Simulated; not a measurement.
VO2:

```
CELL_PARAMETERS angstrom
2.93298 0.00000 0.00000
1.13605 7.27144 0.00000
1.28528 -0.00142 7.30289
ATOMIC_POSITIONS crystal
V 0.33290 0.81887 0.48142
V 0.82639 0.51852 0.81947
V 0.17361 0.48148 0.18053
V 0.66710 0.18113 0.51858
O 0.21481 0.63417 0.94617
O 0.82400 0.94611 0.36633
O 0.78519 0.36583 0.05383
O 0.17600 0.05389 0.63367
O 0.13002 0.29622 0.38050
O 0.51860 0.62102 0.29371
O 0.48140 0.37898 0.70629
O 0.86998 0.70378 0.61950
```

The cell comes from a database or a generator and needn't be the stable form of this composition.

| Property | Result |
| --- | --- |
| Program | unnamed code |
| Task | relaxation of cell and atoms |
| Functional | BLYP |
| Dispersion | D3(BJ) |
| Potentials or basis | built-in PAW |
| Cutoff | 420 eV (not typed: the program's choice for these potentials) |
| k mesh | 9 × 4 × 4 |
| Occupations | fermi-dirac, width 0.05 eV |
| Spin | collinear spin, ferromagnetic start |
| Starting moments | [2.0, 2.0, 2.0, 2.0, 0.0, 0.0, 0.0, 0.0, 0.0, 0.0, 0.0, 0.0] μB |

At the start: volume 12.98 Å³/atom.

Task: Where does the relaxation end?

Result: It ends after 13 steps and the volume is 11.93 Å³/atom (-8.1 %); space group I4/m (No. 87, to 0.05 Å); moment 4.00 μB per cell.

Step by step:
```
step  energy change (eV)  largest force (eV/Å)  volume (Å³)
   1              0.0000                0.6273       155.75
   2             -0.2916                0.6744       149.89
   3             -0.5578                0.5683       141.15
   4             -0.5874                1.2839       144.13
   5             -0.7173                0.1674       144.40
   6             -0.7336                0.1601       143.72
   7             -0.7438                0.0381       143.59
   8             -0.7433                0.0132       143.77
   9             -0.7430                0.0020       143.83
  10             -0.7063                0.0039       143.83
  11             -0.7115                0.0139       143.07
  12             -0.7112                0.0093       143.12
  13             -0.7076                0.0093       143.12
```

Final structure:
```xyz
12
Lattice="2.8505 0.0645 0.0353 1.2641 7.1151 0.0168 1.3370 0.0300 7.1020" Properties=species:S:1:pos:R:3 pbc="T T T"
V     2.6789    5.8407    3.2500
V     4.1158    3.9634    5.8311
V     1.3358    3.2462    1.3230
V     2.7726    1.3689    3.9041
O     2.6620    4.6406    6.8135
O     4.0903    6.8727    2.5575
O     2.7895    2.5691    0.3406
O     1.3613    0.3369    4.5966
O     1.3440    2.1092    2.7444
O     2.7256    4.4198    2.1134
O     2.7260    2.7898    5.0407
O     4.1076    5.1004    4.4097
```

Caveat: the plane-wave basis is chosen anew once the cell has moved, so the energies of steps on either side of that aren't comparable; the pressure holds a Pulay correction of +0.8 GPa for the finite cutoff; the PAW data sets come from PBE, with cores solved anew for the run's functional, which leaves a small shift of forces and pressure.

Timing: the BLYP+D3(BJ) cell relaxation behind this (12 atoms in its input) took 13 min on 4 threads of Intel Xeon at 2.5 GHz (Skylake/Cascade Lake), with a peak memory of 1.4 GiB. The command was `dft run input.yaml --threads 4 --pin off --max-ram 11264MiB --backend cpu --events-out ev --progress --plain --runs-dir out`. The host was shared with other jobs. The program was a development build.
